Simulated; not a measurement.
An input and the part of its output that reports the observables at the nuclei.

The start is a measured structure from the Crystallography Open Database (COD).

```yaml
crystal:
  lattice:
    - [4.6, -4.0595, 0.0]
    - [4.6, 4.0595, 0.0]
    - [0.0, 0.0, 7.486]
  atoms:
    - { symbol: K, position: [0.0734, 0.499, 0.25] }
    - { symbol: K, position: [0.9266, 0.501, 0.75] }
    - { symbol: K, position: [0.499, 0.0734, 0.75] }
    - { symbol: K, position: [0.501, 0.9266, 0.25] }
    - { symbol: Al, position: [0.0, 0.0, 0.0] }
    - { symbol: Al, position: [0.0, 0.0, 0.5] }
    - { symbol: H, position: [0.597, 0.403, 0.1566] }
    - { symbol: H, position: [0.403, 0.597, 0.6566] }
    - { symbol: H, position: [0.403, 0.597, 0.8434] }
    - { symbol: H, position: [0.597, 0.403, 0.3434] }
    - { symbol: O, position: [0.5364, 0.4636, 0.25] }
    - { symbol: O, position: [0.4636, 0.5364, 0.75] }
    - { symbol: F, position: [0.1922, 0.1922, 0.0] }
    - { symbol: F, position: [0.8078, 0.8078, 0.5] }
    - { symbol: F, position: [0.8078, 0.8078, 0.0] }
    - { symbol: F, position: [0.1922, 0.1922, 0.5] }
    - { symbol: F, position: [0.7811, 0.2189, 0.0005] }
    - { symbol: F, position: [0.2189, 0.7811, 0.5005] }
    - { symbol: F, position: [0.2189, 0.7811, 0.9995] }
    - { symbol: F, position: [0.7811, 0.2189, 0.4995] }
    - { symbol: F, position: [0.0012, 0.9988, 0.25] }
    - { symbol: F, position: [0.9988, 0.0012, 0.75] }
kpoints:
  mp_grid: { grid: [4, 4, 3] }
scf:
  occupations: { method: fermi_dirac, width: 0.02 }
hamiltonian:
  xc: pbe
  pseudopotentials: { kind: paw }
output:
  forces: true
  stress: true
  populations: true
  efg:
    quadrupole_moments_barn: { K: 0.0603, Al: 0.1466, H: 0.00285783, O: -0.02558 }
    contact_densities: true
relax:
  f_tol: 0.02
  max_steps: 60
```

```sh
dft run input.yaml --threads 1 --pin off --max-ram 2560MiB --backend cpu --events-out ev --progress --plain --runs-dir out
```

The run relaxes the ions first, and the block belongs to the relaxed positions.

Of the output, the block on the nuclei alone is shown; the set-up, the SCF iterations, energies, forces and stress are cut. One atom of each set with nearly equal values is shown.

```
--- PAW observables at the nuclei: V_zz in 10²¹ V/m², potentials from the cell's mean, atoms counted from 1 ---
  atom   1  K  V_zz =    +0.595781   η = 0.5649   by run symmetry: allowed   C_q = +0.8687 MHz
            electrostatic potential = -2063.938845 V   contact ρ = 34766.478513 e/Å³
  atom   5  Al V_zz =    +2.484148   η = 0.3555   by run symmetry: allowed   C_q = +8.8057 MHz
            electrostatic potential = -1224.287189 V   contact ρ = 10077.315495 e/Å³
  atom   7  H  V_zz =    +3.498822   η = 0.1135   by run symmetry: allowed   C_q = +0.2418 MHz
            electrostatic potential = -36.524877 V   contact ρ = 2.924483 e/Å³
  atom  11  O  V_zz =   -13.274218   η = 0.8472   by run symmetry: allowed   C_q = +8.2104 MHz
            electrostatic potential = -618.310310 V   contact ρ = 2154.907413 e/Å³
  atom  13  F  V_zz =    +5.975895   η = 0.0598   by run symmetry: allowed
            electrostatic potential = -735.468906 V   contact ρ = 3126.438288 e/Å³
  atom  17  F  V_zz =    +6.735178   η = 0.1856   by run symmetry: allowed
            electrostatic potential = -735.233771 V   contact ρ = 3126.478448 e/Å³
  atom  21  F  V_zz =   +10.948362   η = 0.0221   by run symmetry: allowed
            electrostatic potential = -734.329476 V   contact ρ = 3125.631887 e/Å³
```

The lattice is static: at room temperature water may turn and average the couplings of its hydrogen. The entry's hydrogen positions were far off; the other atoms hardly move on relaxation.

Time and hardware: a run of the calculation behind this (22 atoms in its input) took 86 s of wall time on one thread of Intel Xeon 6975P-C (Granite Rapids). The host was shared, so the time is rough. The program was a development build.
